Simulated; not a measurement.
# Structures of Nb2CS2: which is lowest?

Plane-wave DFT with scalar-relativistic PAW potentials, cutoff 420 eV, Γ-centred meshes chosen by cell and gap, Gaussian smearing with energies taken to zero width. Every cell was relaxed (cell and atoms) in a run of its own, within the symmetry of its start. Functional: PBE+D3(BJ).

Relaxed structures (starts from databases or built by putting these elements on another compound's sites):
A. P-3m1, 5 atoms in the computed cell, a = 3.248 Å, c = 8.454 Å; sites (symmetry × multiplicity) Nb 3m. × 2, C -3m. × 1, S 3m. × 2; start: database
B. R-3m, 5 atoms in the computed cell, a = 3.254 Å, c = 24.992 Å; sites (symmetry × multiplicity) Nb 3m × 6, C -3m × 3, S 3m × 6; start: database

Q: Rank them by energy. Could pressure change the order?

A:
| structure | group | E − E(lowest) (meV/atom) | V (Å³/atom) | gap on mesh (eV) |
| --- | --- | --- | --- | --- |
| B | R-3m | 0.0 | 15.27 | 0.00 |
| A | P-3m1 | 2.1 | 15.45 | 0.00 |

B and A are level within the 5 meV/atom that separate runs leave open. The two lowest differ in volume by under 3 %, too little for a first-order estimate of what pressure does to that pair (other pairs aren't weighed here). Other structures may lie lower than all of these, and vibrations aren't counted.

Cost: of two timed runs behind this (PBE+D3(BJ) cell relaxation; inputs of 5 atoms), the shorter took 24 s of wall time and the longer 59 s, on 1 to 2 threads of Arm Neoverse V1 or Intel Xeon Platinum 8488C (Sapphire Rapids). The hosts were shared, and the program was a development build.
